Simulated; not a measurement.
# LaGe3Rh: elastic constants, part 3 of 4

The task, for LaGe3Rh: relax the cell, tighten the relaxation for response calculations and get the elastic tensor.

DFT PBEsol, scalar-relativistic, plane waves, PAW. The steps go on from the part before.

## (4) Relaxing to 0.001 eV/Å, with the smearing for a metal

The response runs start from a cell at rest, found with their own mesh and filling of the bands.

The input, input.yaml:

```yaml
crystal:
  lattice:
    - [-2.1991061997, 2.1991061997, 5.0105848365]
    - [2.1991061997, -2.1991061997, 5.0105848365]
    - [2.1991061997, 2.1991061997, -5.0105848365]
  atoms:
    - { symbol: La, position: [0.5794880525, 0.5794880525, 0.0] }
    - { symbol: Ge, position: [0.3419273186, 0.8419273186, 0.5] }
    - { symbol: Ge, position: [0.8419273186, 0.3419273186, 0.5] }
    - { symbol: Ge, position: [-1.00316e-05, -1.00316e-05, 0.0] }
    - { symbol: Rh, position: [0.2384599118, 0.2384599118, 0.0] }
basis:
  ecutwfc: 420
kpoints:
  mp_grid: { grid: [12, 12, 12] }
hamiltonian:
  xc: pbesol
scf:
  occupations: { method: fermi_dirac, width: 0.15 }
output:
  forces: true
  stress: true
  eigenvalues: true
relax:
  adjacent_minimum: "off"
  f_tol: 0.001
  max_steps: 60
  cell: { stress_tol: 0.01 }
```

Run with:

```
dft run input.yaml --threads 2 --pin off --max-ram 5120MiB --backend cpu --events-out ev --progress --plain --runs-dir out
```

Log:

```text
Warning: RAYON_NUM_THREADS=2 ignored (pool sized by the plan → 2); use --threads N
band count auto-derived: 43 (N_el = 70.0; filled up to band 35; 42 by the electrons, moments and atoms)
Engine: dft, aarch64-unknown-linux-gnu
Pseudopotentials: kind: paw
Pseudopotential: La, paw, valence charge 11, recommended cutoff 420 eV (normal), La.paw
Pseudopotential: Ge, paw, valence charge 14, recommended cutoff 420 eV (normal), Ge.paw
Pseudopotential: Rh, paw, valence charge 17, recommended cutoff 420 eV (normal), Rh.paw
Functional definition: PBEsol
  exchange = pbesol_x
  correlation = pbesol_c
Crystal: 5 atoms, lattice volume = 96.926 Å³
Basis set: ecut = 420 eV, 1929 PW (Γ), exchange–correlation on 80×80×80 points (8 copies of the dense FFT grid, shifted against one another)
Bands: 43, of which v1, the nominal top of the filled ones, is band 35 counted from 1 (34 counted from 0)
Symmetry: 8 space group operations
Space group: I4mm (ITA 107), of the structure as read, at distance tolerance 4.6e-5 Å
k-points: 163 of 1728 (time reversal used)
Non-local potential: La, projectors of the file, l = 0: 3, l = 1: 2, l = 2: 2, l = 3: 3
Non-local potential: Ge, projectors of the file, l = 0: 2, l = 1: 2, l = 2: 3, l = 3: 1
Non-local potential: Rh, projectors of the file, l = 0: 3, l = 1: 2, l = 2: 2, l = 3: 1
PAW form: soft (Blöchl's): semilocal exchange-correlation on the pseudo side does not see the compensation charge
PAW frozen core: La, regenerated for the run's functional, and the local potential with it (the file was generated under x = pbe(κ = 0.804, μ = 0.2195149727645171), c = pbe(β = 0.06672455060314922))
PAW frozen core: Ge, regenerated for the run's functional, and the local potential with it (the file was generated under x = pbe(κ = 0.804, μ = 0.2195149727645171), c = pbe(β = 0.06672455060314922))
PAW frozen core: Rh, regenerated for the run's functional, and the local potential with it (the file was generated under x = pbe(κ = 0.804, μ = 0.2195149727645171), c = pbe(β = 0.06672455060314922))
PAW one-centre angular grid: La, 590 points (default); XC on 64 Gauss nodes
PAW one-centre angular grid: Ge, 590 points (default); XC on 64 Gauss nodes
PAW one-centre angular grid: Rh, 590 points (default); XC on 64 Gauss nodes
Initial density: superposition of atomic densities (neutral atoms: chi_scale 0, normalization atom), corrected by the library's trained network
Initial wavefunctions: pseudopotential atomic-orbital guess
Functional: x = pbesol(κ = 0.804, μ = 0.12345679012345678), c = pbesol(β = 0.046)
SCF iter   1: F=—  HF=-25264.669160 eV  |F-HF|=—  |Δ(HF+E_count)|=         —  Δρ=6.89e-3  dr2=6.37e-2  ethr=1.77e-3  ⟨swp⟩=5.5  Hψ=22180  notcnv=0
preconditioner: auto → Kerker (q_TF=auto, 2.584 Å⁻¹)  [metal: Δε(μ)=0.011 eV  Ē_g=17.317 eV  σ=0.150 eV  W_gap=0.02  n_scr=32 (ndim 8)  ℏωp=29.2 eV  f_vac=0.000  D(μ)=1.70/eV (n_scr^D=10)]
SCF iter   2: F=—  HF=-25264.662164 eV  |F-HF|=—  |Δ(HF+E_count)|=   7.00e-3  Δρ=2.86e-3  dr2=8.87e-3  ethr=9.10e-5  ⟨swp⟩=2.0  Hψ=13254  notcnv=0
SCF iter   3: F=—  HF=-25264.661567 eV  |F-HF|=—  |Δ(HF+E_count)|=   5.97e-4  Δρ=1.43e-3  dr2=1.67e-3  ethr=1.27e-5  ⟨swp⟩=2.0  Hψ=9088  notcnv=0
SCF iter   4: F=—  HF=-25264.661519 eV  |F-HF|=—  |Δ(HF+E_count)|=   4.81e-5  Δρ=2.43e-4  dr2=1.15e-4  ethr=2.39e-6  ⟨swp⟩=2.0  Hψ=8991  notcnv=0
SCF iter   5: F=—  HF=-25264.661490 eV  |F-HF|=—  |Δ(HF+E_count)|=   2.89e-5  Δρ=1.46e-4  dr2=2.22e-5  ethr=1.65e-7  ⟨swp⟩=2.0  Hψ=12066  notcnv=0
SCF iter   6: F=—  HF=-25264.661489 eV  |F-HF|=—  |Δ(HF+E_count)|=   9.81e-7  Δρ=3.86e-5  dr2=1.60e-6  ethr=3.16e-8  ⟨swp⟩=2.0  Hψ=12164  notcnv=0
SCF iter   7: F=—  HF=-25264.661488 eV  |F-HF|=—  |Δ(HF+E_count)|=   8.96e-7  Δρ=1.50e-5  dr2=3.19e-7  ethr=2.28e-9  ⟨swp⟩=2.0  Hψ=12369  notcnv=0
SCF iter   8: F=-25264.661488 eV  HF=-25264.661488 eV  |F-HF|=1.35e-8  |Δ(HF+E_count)|=   5.60e-8  Δρ=4.29e-6  dr2=2.00e-8  ethr=1.43e-10  ⟨swp⟩=5.7  Hψ=28360  notcnv=0
SCF 1 converged in 8 iterations: F = -25264.661488 eV  dr2 = 2.00e-8
relax step   1: F+E_penalty+E_count = -25264.66148808 eV  Δ(F+E_penalty+E_count) = +0.000e0 eV  max|allowed force component| = 2.391e-2 eV/Å  Δτ_max = 0.0000 Å  P = +0.070 GPa  Ω = 96.926 Å³  (8 SCF iters, dr2 threshold 1.00e-7 eV, accepted)
Crystal: 5 atoms, lattice volume = 97.017 Å³
Initial density: handed on by an earlier stage of this run
Initial wavefunctions: those handed on with the density
iter 1 solved again at ethr=9.63e-7 eV; its pass at ethr=3.10e-3 eV (dr2=6.74e-4 eV) is discarded
SCF iter   1: F=—  HF=-25264.661796 eV  |F-HF|=—  |Δ(HF+E_count)|=         —  Δρ=4.78e-4  dr2=6.46e-4  ethr=9.63e-7  ⟨swp⟩=2.1  Hψ=30728  notcnv=0
preconditioner: auto → Kerker (q_TF=auto, 2.584 Å⁻¹)  [metal: Δε(μ)=0.006 eV  Ē_g=17.386 eV  σ=0.150 eV  W_gap=0.01  n_scr=32 (ndim 8)  ℏωp=29.2 eV  f_vac=0.000  D(μ)=1.69/eV (n_scr^D=10)]
SCF iter   2: F=—  HF=-25264.661715 eV  |F-HF|=—  |Δ(HF+E_count)|=   8.05e-5  Δρ=2.84e-4  dr2=2.10e-4  ethr=9.23e-7  ⟨swp⟩=2.0  Hψ=8077  notcnv=0
SCF iter   3: F=—  HF=-25264.661676 eV  |F-HF|=—  |Δ(HF+E_count)|=   3.91e-5  Δρ=1.88e-4  dr2=1.12e-4  ethr=3.01e-7  ⟨swp⟩=2.0  Hψ=9944  notcnv=0
SCF iter   4: F=—  HF=-25264.661651 eV  |F-HF|=—  |Δ(HF+E_count)|=   2.49e-5  Δρ=5.37e-5  dr2=3.08e-6  ethr=1.60e-7  ⟨swp⟩=2.0  Hψ=10220  notcnv=0
SCF iter   5: F=—  HF=-25264.661653 eV  |F-HF|=—  |Δ(HF+E_count)|=   1.27e-6  Δρ=1.98e-5  dr2=3.03e-7  ethr=4.40e-9  ⟨swp⟩=2.0  Hψ=12292  notcnv=0
SCF iter   6: F=—  HF=-25264.661652 eV  |F-HF|=—  |Δ(HF+E_count)|=   2.25e-7  Δρ=8.21e-6  dr2=5.73e-8  ethr=4.32e-10  ⟨swp⟩=2.0  Hψ=12033  notcnv=0
SCF iter   7: F=-25264.661652 eV  HF=-25264.661652 eV  |F-HF|=4.55e-9  |Δ(HF+E_count)|=  7.93e-10  Δρ=2.51e-6  dr2=8.46e-9  ethr=5.83e-11  ⟨swp⟩=5.1  Hψ=25588  notcnv=0
SCF 2 converged in 7 iterations: F = -25264.661652 eV  dr2 = 8.46e-9
relax step   2: F+E_penalty+E_count = -25264.66165245 eV  Δ(F+E_penalty+E_count) = -1.644e-4 eV  max|allowed force component| = 1.102e-2 eV/Å  Δτ_max = 0.0062 Å  P = -0.047 GPa  Ω = 97.017 Å³  energy of the carried Pulay correction = -1.962e-5 eV  (7 SCF iters, dr2 threshold 4.08e-8 eV, accepted)
Crystal: 5 atoms, lattice volume = 96.971 Å³
iter 1 solved again at ethr=6.34e-8 eV; its pass at ethr=3.10e-3 eV (dr2=4.44e-5 eV) is discarded
SCF iter   1: F=—  HF=-25264.661691 eV  |F-HF|=—  |Δ(HF+E_count)|=         —  Δρ=1.39e-4  dr2=4.67e-5  ethr=6.34e-8  ⟨swp⟩=2.2  Hψ=30236  notcnv=0
preconditioner: auto → Kerker (q_TF=auto, 2.584 Å⁻¹)  [metal: Δε(μ)=0.011 eV  Ē_g=17.384 eV  σ=0.150 eV  W_gap=0.02  n_scr=32 (ndim 8)  ℏωp=29.2 eV  f_vac=0.000  D(μ)=1.69/eV (n_scr^D=10)]
SCF iter   2: F=—  HF=-25264.661686 eV  |F-HF|=—  |Δ(HF+E_count)|=   5.53e-6  Δρ=7.69e-5  dr2=1.11e-5  ethr=6.34e-8  ⟨swp⟩=2.0  Hψ=8452  notcnv=0
SCF iter   3: F=—  HF=-25264.661683 eV  |F-HF|=—  |Δ(HF+E_count)|=   2.45e-6  Δρ=3.98e-5  dr2=5.69e-6  ethr=1.58e-8  ⟨swp⟩=2.0  Hψ=9812  notcnv=0
SCF iter   4: F=—  HF=-25264.661680 eV  |F-HF|=—  |Δ(HF+E_count)|=   2.98e-6  Δρ=1.08e-5  dr2=1.21e-7  ethr=8.13e-9  ⟨swp⟩=2.0  Hψ=9840  notcnv=0
SCF iter   5: F=—  HF=-25264.661680 eV  |F-HF|=—  |Δ(HF+E_count)|=   1.43e-8  Δρ=5.03e-6  dr2=2.15e-8  ethr=1.73e-10  ⟨swp⟩=2.3  Hψ=12449  notcnv=0
SCF iter   6: F=-25264.661680 eV  HF=-25264.661680 eV  |F-HF|=5.06e-10  |Δ(HF+E_count)|=   1.31e-8  Δρ=1.69e-6  dr2=2.41e-9  ethr=1.28e-11  ⟨swp⟩=4.6  Hψ=25259  notcnv=0
SCF 3 converged in 6 iterations: F = -25264.661680 eV  dr2 = 2.41e-9
relax step   3: F+E_penalty+E_count = -25264.66168024 eV  Δ(F+E_penalty+E_count) = -2.779e-5 eV  max|allowed force component| = 2.776e-3 eV/Å  Δτ_max = 0.0013 Å  P = +0.004 GPa  Ω = 96.971 Å³  energy of the carried Pulay correction = -9.772e-6 eV  (6 SCF iters, dr2 threshold 8.94e-9 eV, accepted)
Crystal: 5 atoms, lattice volume = 96.973 Å³
iter 1 solved again at ethr=1.61e-9 eV; its pass at ethr=3.10e-3 eV (dr2=1.13e-6 eV) is discarded
SCF iter   1: F=—  HF=-25264.661683 eV  |F-HF|=—  |Δ(HF+E_count)|=         —  Δρ=2.56e-5  dr2=1.14e-6  ethr=1.61e-9  ⟨swp⟩=2.1  Hψ=30724  notcnv=0
preconditioner: auto → Kerker (q_TF=auto, 2.584 Å⁻¹)  [metal: Δε(μ)=0.010 eV  Ē_g=17.385 eV  σ=0.150 eV  W_gap=0.02  n_scr=32 (ndim 8)  ℏωp=29.2 eV  f_vac=0.000  D(μ)=1.69/eV (n_scr^D=10)]
SCF iter   2: F=—  HF=-25264.661681 eV  |F-HF|=—  |Δ(HF+E_count)|=   1.56e-6  Δρ=1.51e-5  dr2=4.37e-7  ethr=1.61e-9  ⟨swp⟩=2.0  Hψ=8014  notcnv=0
SCF iter   3: F=—  HF=-25264.661681 eV  |F-HF|=—  |Δ(HF+E_count)|=   8.54e-8  Δρ=1.01e-5  dr2=2.30e-7  ethr=6.24e-10  ⟨swp⟩=2.0  Hψ=8662  notcnv=0
SCF iter   4: F=—  HF=-25264.661681 eV  |F-HF|=—  |Δ(HF+E_count)|=   4.70e-8  Δρ=2.68e-6  dr2=7.06e-9  ethr=3.29e-10  ⟨swp⟩=2.0  Hψ=9428  notcnv=0
SCF iter   5: F=-25264.661681 eV  HF=-25264.661681 eV  |F-HF|=8.29e-10  |Δ(HF+E_count)|=   2.16e-9  Δρ=8.86e-7  dr2=5.37e-10  ethr=1.16e-12  ⟨swp⟩=3.8  Hψ=31889  notcnv=0
SCF 4 converged in 5 iterations: F = -25264.661681 eV  dr2 = 5.37e-10
relax step   4: F+E_penalty+E_count = -25264.66168128 eV  Δ(F+E_penalty+E_count) = -1.043e-6 eV  max|allowed force component| = 1.990e-4 eV/Å  Δτ_max = 0.0002 Å  P = +0.001 GPa  Ω = 96.973 Å³  energy of the carried Pulay correction = -1.020e-5 eV  (5 SCF iters, dr2 threshold 8.12e-10 eV, accepted)
Initial wavefunctions: pseudopotential atomic-orbital guess (no wavefunctions were taken with the density)
iter 1 solved again at ethr=1.51e-7 eV; its pass at ethr=3.10e-3 eV (dr2=1.06e-4 eV) is discarded
SCF iter   1: F=—  HF=-25264.661691 eV  |F-HF|=—  |Δ(HF+E_count)|=         —  Δρ=7.14e-5  dr2=1.02e-7  ethr=1.51e-7  ⟨swp⟩=3.6  Hψ=43795  notcnv=0
preconditioner: auto → Kerker (q_TF=auto, 2.584 Å⁻¹)  [metal: Δε(μ)=0.011 eV  Ē_g=17.385 eV  σ=0.150 eV  W_gap=0.02  n_scr=32 (ndim 8)  ℏωp=29.2 eV  f_vac=0.000  D(μ)=1.69/eV (n_scr^D=10)]
SCF iter   2: F=—  HF=-25264.661693 eV  |F-HF|=—  |Δ(HF+E_count)|=   2.56e-6  Δρ=3.62e-5  dr2=2.64e-8  ethr=1.46e-10  ⟨swp⟩=2.4  Hψ=12587  notcnv=0
SCF iter   3: F=—  HF=-25264.661694 eV  |F-HF|=—  |Δ(HF+E_count)|=   8.99e-7  Δρ=6.43e-7  dr2=2.00e-10  ethr=3.77e-11  ⟨swp⟩=1.0  Hψ=7009  notcnv=0
SCF iter   4: F=—  HF=-25264.661694 eV  |F-HF|=—  |Δ(HF+E_count)|=  1.67e-10  Δρ=1.34e-7  dr2=2.36e-11  ethr=1.00e-12  ⟨swp⟩=2.8  Hψ=13968  notcnv=0
SCF iter   5: F=—  HF=-25264.661694 eV  |F-HF|=—  |Δ(HF+E_count)|=    0.00e0  Δρ=7.08e-8  dr2=9.69e-12  ethr=1.00e-12  ⟨swp⟩=1.0  Hψ=7009  notcnv=0
SCF iter   6: F=-25264.661694 eV  HF=-25264.661694 eV  |F-HF|=0.00e0  |Δ(HF+E_count)|=    0.00e0  Δρ=2.59e-8  dr2=7.91e-13  ethr=1.00e-12  ⟨swp⟩=4.5  Hψ=31995  notcnv=0
SCF 5 converged in 6 iterations: F = -25264.661694 eV  dr2 = 7.91e-13
relax step   5: F+E_penalty+E_count = -25264.66169426 eV  Δ(F+E_penalty+E_count) = -1.298e-5 eV  max|allowed force component| = 2.055e-4 eV/Å  Δτ_max = 0.0000 Å  P = +0.001 GPa  Ω = 96.973 Å³  stress off target by 1.29e-3 GPa  SCF on the basis re-selected at this cell (its energy is not comparable with the rows above)  (6 SCF iters)
basis re-selected at this cell: Δ(F+E_penalty+E_count) = -1.298e-5 eV, ΔP = -0.000 GPa vs the last step (what re-selecting the basis moved, of the pressure what is left beyond the Pulay correction that the steps carried, after the strain that the cell walked since its last selection, with what the two solves' SCF thresholds leave and, on support functions, any second-order correction that the steps lacked; it is no measure of the basis error at this ecutwfc). This SCF's stress stands 1.29e-3 GPa from its target on what of the cell is left free (relax.cell.stress_tol is 1.00e-2 GPa) and its largest allowed force component is 2.05e-4 eV/Å (relax.f_tol is 1.00e-3 eV/Å): within both
SCF converged after 6 iterations
Free energy (F): -25264.661694 eV
Harris-Foulkes:  -25264.661694 eV  (|F-HF|=0.00e0)
Internal energy: -25264.535866 eV  (E = F + TS)
E sigma→0 (E₀):  -25264.598780 eV
Entropy (-TS):   -0.125828 eV (-25.166 meV/atom)
Fermi energy:    13.908019 eV
--- Per-component energies (eV) ---
  E_band       = -464.012231
  E_kinetic    = 1105.612300
  E_local      = -9453.266569  (includes V_loc(G=0)·N_el)
  E_nonlocal   = 1713.322832
  E_hartree    = 4034.640742
  E_xc         = -587.602204
  E_vxc        = -624.313121  (∫ρ·V_xc dr)
  E_paw        = -14789.367306  (= ΣΔE_a)
  E_vpaw       = -1274.650856  (= ΣTr[D̂ρ^β])
  E_aug_tail   = 0.001661  (compensation charges beyond the density's cutoff)
  E_ewald      = -7291.076840
  E_core_change = 3.199518  (= ΣΔE_core)
  E_smearing   = -0.125828  (= −TS)
  E_closure    = -0.000000  (closes the sum)
  Σ components = -25264.661694   (vs F -25264.661694, Δ=0.00e0)
--- Forces (eV/Å), atoms counted from 1 ---
  atom   1  La     0.00000000    -0.00000000    -0.00000103
  atom   2  Ge     0.00000000     0.00000000     0.00008659
  atom   3  Ge    -0.00000000     0.00000000     0.00008659
  atom   4  Ge    -0.00000000     0.00000000    -0.00020545
  atom   5  Rh     0.00000000     0.00000000     0.00003339
  max |Σ_I F_I| component: 8.08e-8 eV/Å
--- Stress (GPa, compression-positive) ---
        0.001291       0.000000      -0.000000
        0.000000       0.001291      -0.000000
       -0.000000       0.000000       0.000071
  P = ⅓ Tr σ = 0.0009 GPa (0.009 kbar)
--- Band table (eV; the first three rows and the last of 163) ---
  k-point 0: bands = ["-64.5748", "-32.5474", "-32.5474", "-32.5339", "-18.7126", "-10.6859", "-10.6782", "-10.6555", "-10.6555", "-10.6427", "-10.5709", "-10.5628", "-10.5604", "-10.5499", "-10.5499", "-10.5217", "-10.4834", "-10.4812", "-10.4641", "-10.4641", "-2.5811", "-2.4012", "-2.4012", "1.9185", "6.6638", "6.7416", "9.1830", "9.1830", "10.4530", "10.7654", "11.2176", "11.4291", "12.3648", "12.3648", "14.0469", "14.0469", "14.8466", "15.2532", "15.8958", "15.9206", "15.9206", "16.0760", "16.1084"]
  k-point 1: bands = ["-64.5748", "-32.5475", "-32.5475", "-32.5338", "-18.7110", "-10.6855", "-10.6745", "-10.6557", "-10.6536", "-10.6443", "-10.5695", "-10.5667", "-10.5590", "-10.5535", "-10.5497", "-10.5202", "-10.4841", "-10.4824", "-10.4644", "-10.4638", "-2.5771", "-2.4273", "-2.4163", "2.0450", "6.5250", "6.6647", "9.0354", "9.2822", "10.6140", "11.0250", "11.1465", "11.3668", "12.4318", "12.5338", "13.3019", "13.7343", "15.1887", "15.4134", "15.8970", "15.9025", "15.9241", "16.0865", "16.1200"]
  k-point 2: bands = ["-64.5748", "-32.5479", "-32.5479", "-32.5336", "-18.7067", "-10.6846", "-10.6639", "-10.6568", "-10.6491", "-10.6484", "-10.5777", "-10.5657", "-10.5616", "-10.5552", "-10.5492", "-10.5175", "-10.4852", "-10.4851", "-10.4655", "-10.4634", "-2.5698", "-2.4863", "-2.4571", "2.3981", "6.0655", "6.6127", "8.8687", "9.4997", "10.7083", "10.9380", "11.2796", "11.5292", "12.2799", "12.5570", "12.8912", "13.5303", "15.4516", "15.6106", "15.8543", "15.8845", "15.9356", "16.1022", "16.1566"]
  k-point 162: bands = ["-64.5748", "-32.5474", "-32.5474", "-32.5339", "-18.7109", "-10.6870", "-10.6778", "-10.6557", "-10.6557", "-10.6422", "-10.5666", "-10.5628", "-10.5625", "-10.5498", "-10.5498", "-10.5220", "-10.4832", "-10.4824", "-10.4635", "-10.4635", "-2.7423", "-2.4111", "-2.4111", "2.7193", "5.5595", "6.5241", "9.6519", "9.6519", "9.6900", "11.2568", "11.5237", "11.5237", "11.7562", "13.7564", "14.8098", "14.8098", "14.9881", "15.2927", "15.6848", "15.8665", "15.9513", "15.9513", "16.1061"]
--- Relaxed structure (4 steps of the walk, 4 accepted, 1 SCFs on fresh bases) ---
  F+E_penalty+E_count = -25264.66169426 eV   max|allowed force component| = 2.055e-4 eV/Å   (the final SCF, on the basis selected at the relaxed cell)
  cell:  # Å, volume = 96.9732 Å³
    - [-2.2014172415614532, 2.2014172415614532, 5.002499444730818]
    - [2.2014172415614532, -2.2014172415614532, 5.002499444730818]
    - [2.2014172415614532, 2.2014172415614532, -5.002499444730818]
  atoms:
    - { symbol: La, position: [0.5799976876022112, 0.5799976876022112, -7.160252288727005e-34] }
    - { symbol: Ge, position: [0.3418113390603418, 0.8418113390603418, 0.5] }
    - { symbol: Ge, position: [0.8418113390603418, 0.3418113390603418, 0.5] }
    - { symbol: Ge, position: [-0.0003720651776415709, -0.0003720651776415709, -9.758020655132463e-34] }
    - { symbol: Rh, position: [0.23854426935474696, 0.23854426935474696, 2.5575671187997016e-34] }
```

It took 3.5 min on 2 threads of Arm Neoverse V1, shared host; peak memory 0.78 GiB.

Step by step:

```
step  E - E(step 1) (eV/cell)  largest force component (eV/Å)  pressure (GPa)  volume (Å³)
   1                   0.0000                          0.0239            0.07        96.93
   2                  -0.0002                          0.0110           -0.05        97.02
   3                  -0.0002                          0.0028            0.00        96.97
   4                  -0.0002                          0.0002            0.00        96.97
   5                  -0.0002                          0.0002            0.00        96.97
```

Step 1 is the start. Step 5 repeats the geometry before it on a plane-wave basis chosen anew for that cell, so its energy need not be comparable with the rows above.

Lengths and angles in the start's conventional setting:

|  | before | after | change |
| --- | --- | --- | --- |
| a (Å) | 4.398 | 4.403 | +0.1 % |
| b (Å) | 4.398 | 4.403 | +0.1 % |
| c (Å) | 10.021 | 10.005 | -0.2 % |
| volume (Å³/atom) | 19.39 | 19.39 | 0.0 % |
| shortest distance (Å) | 2.390 | 2.390 | 0.0 % |
| space group (0.01 Å) | I4mm | I4mm | same |

The run keeps the 8 symmetry operations of the start, so it could not have lowered the symmetry.

(Continued in part 4 of 4.)
